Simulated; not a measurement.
**NbP2: tests of the settings**

The task here is to estimate one member of a computed series from the others.

Computed with an electronic-structure code (DFT r2SCAN, scalar-relativistic, plane waves, PAW for the base; runs at other levels say so in their headings and inputs, unless a step's input says otherwise).

1 further run of the same task is left out (set aside as unsound or not needed).

## The starting structure

Symmetry: C2/m, No. 12, monoclinic system. Conventional cell: a = 8.888 Å, b = 3.304 Å, c = 7.578 Å, α = 90.00°, β = 119.07°, γ = 90.00°. Nb (site symmetry m) has 8 P at 2.59 to 2.64 Å in its first shell of neighbours. P (site symmetry m) has 5 Nb at 2.61 to 2.64 Å in its first shell of neighbours. Around P (site symmetry m) lie 1 P at 2.19 Å and 3 Nb at 2.59 Å.

As a file:

```xyz
6
Lattice="4.4440 -1.6519 0.0000 4.4440 1.6519 0.0000 -3.6822 0.0000 6.6229" Properties=species:S:1:pos:R:3 pbc="T T T"
Nb    4.5258    0.0000    5.2906
Nb    0.6800    0.0000    1.3323
P     1.9891    0.0000    5.9707
P     3.2166    0.0000    0.6522
P    -0.7591    0.0000    3.4862
P     5.9648    0.0000    3.1367
```

The structure comes from the Materials Project (structure only); it is used as listed.

## The base input

Contents of input.yaml:

```yaml
crystal:
  lattice:
    - [4.4440017392, -1.6518649596, 0.0]
    - [4.4440017392, 1.6518649596, 0.0]
    - [-3.6822424675, 0.0, 6.6228937678]
  atoms:
    - { symbol: Nb, position: [0.84014981, 0.84014981, 0.79883344] }
    - { symbol: Nb, position: [0.15985019, 0.15985019, 0.20116656] }
    - { symbol: P, position: [0.59729157, 0.59729157, 0.90151873] }
    - { symbol: P, position: [0.40270843, 0.40270843, 0.09848127] }
    - { symbol: P, position: [0.13267672, 0.13267672, 0.52639047] }
    - { symbol: P, position: [0.86732328, 0.86732328, 0.47360953] }
basis:
  ecutwfc: 500
kpoints:
  mp_grid: { grid: [12, 12, 6] }
hamiltonian:
  xc: r2scan
scf:
  occupations: { method: gaussian, width: 0.1 }
output:
  forces: true
  stress: true
  eigenvalues: true
  populations: true
  write_density: true
  write_potential: true
  elf: true
  volumetric_format: npy
```

It was run beforehand and gave: -2028.0905 eV/atom at zero smearing, pressure -1.17 GPa, largest force 0.102 eV/Å, no gap on the mesh, in 7 SCF cycles and 85 s.

Set-up of the first run:

Contents of input.yaml:

```yaml
crystal:
  lattice:
    - [4.4440017392, -1.6518649596, 0.0]
    - [4.4440017392, 1.6518649596, 0.0]
    - [-3.6822424675, 0.0, 6.6228937678]
  atoms:
    - { symbol: Nb, position: [0.84014981, 0.84014981, 0.79883344] }
    - { symbol: Nb, position: [0.15985019, 0.15985019, 0.20116656] }
    - { symbol: P, position: [0.59729157, 0.59729157, 0.90151873] }
    - { symbol: P, position: [0.40270843, 0.40270843, 0.09848127] }
    - { symbol: P, position: [0.13267672, 0.13267672, 0.52639047] }
    - { symbol: P, position: [0.86732328, 0.86732328, 0.47360953] }
basis:
  ecutwfc: 420
kpoints:
  mp_grid: { grid: [12, 12, 6] }
hamiltonian:
  xc: lda
scf:
  occupations: { method: gaussian, width: 0.1 }
output:
  forces: true
  stress: true
  eigenvalues: true
```

Run with:

```console
$ dft run input.yaml --threads 1 --pin off --max-ram 2560MiB --backend cpu --events-out ev --progress --plain --runs-dir out
```

Steps of the session up to this table: Functional set to LDA; Functional set to PBE; Functional set to PBEsol.

One table of the session follows, with a row left open; its other results are not shown here.

It belongs to the step «The sweep of the functional side by side». 

| functional | pressure (GPa) | largest force (eV/Å) |
| --- | --- | --- |
| r2SCAN | -1.2 | 0.102 |
| LDA | -7.9 | 0.315 |
| PBE | -0.7 | 0.225 |
| PBEsol | ? | ? |

Q: Estimate the row for PBEsol from the others.

**Answer.** pressure (GPa): -5.5; largest force (eV/Å): 0.319. In the column «pressure (GPa)» it lies between LDA (-7.9) and r2SCAN (-1.2).

Wall time of the runs with 6 atoms in the input, where recorded: LDA single point, 37 s; PBEsol single point, 40 s; PBE single point, 49 s; r2SCAN single point (3 runs), 85 s to 3.8 min each; r2SCAN single point with spin-orbit coupling, 8.7 min. They ran on one thread of virtual AMD Turin (Zen 5). The times give a sense of scale, and aren't a controlled comparison. The hosts were shared, so the times are rough. The program was a development build.
